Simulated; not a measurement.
YbI2:

```
Yb I
1.0
     4.49570    0.00000    0.00000
    -2.24785    3.89339    0.00000
     0.00000    0.00000    7.69703
Yb I
1 2
Direct
  0.00000 0.00000 0.00000
  0.66667 0.33333 0.23088
  0.33333 0.66667 0.76912
```

The cell comes from a database or a generator and needn't be the stable form of this composition.

Base run:

```yaml
Program: an electronic-structure code
Functional: PBEsol
Potentials_or_basis: built-in PAW
Cutoff: "420 eV (not typed: the program's choice for these potentials)"
k_mesh: 6 × 6 × 3
Occupations: fermi-dirac, width 0.05 eV
Spin: collinear spin, ferromagnetic start
Starting_moments: "[0.5, 0.0, 0.0] μB"
Fixed_moment: 0.5 μB
```

Its results: pressure -1.8 GPa; site moments Yb +0.33; I +0.00 μB; largest force 0.253 eV/Å.

Task: The run is repeated on the same cell with these changes: fixed moment from 0.5 μB to 1.5 μB; moments at the start from [0.5, 0.0, 0.0] to [1.5, 0.0, 0.0]. What comes out?

Result: Pressure -2.9 GPa; site moments Yb +0.88; I +0.07 μB; largest force 0.413 eV/Å.

Caveats: this functional lacks dispersion, which binds the layers, so the pressure and a relaxed spacing across them are unreliable; the total moment is fixed, so each spin has its own Fermi level; the PAW data sets come from PBE, with cores solved anew for the run's functional, which leaves a small shift of forces and pressure; the thresholds are loose for stress.

Of two timed runs behind this (PBEsol single point; inputs of 3 atoms), the shorter needed 6.8 s of wall time and the longer 7.4 s, on 2 threads of AMD EPYC 7R43 (Zen 3). Launch command: `dft run input.yaml --threads 2 --pin off --max-ram 5632MiB --backend cpu --events-out ev --progress --plain --runs-dir out`. The hosts were shared, so the times are rough. The program was a development build.
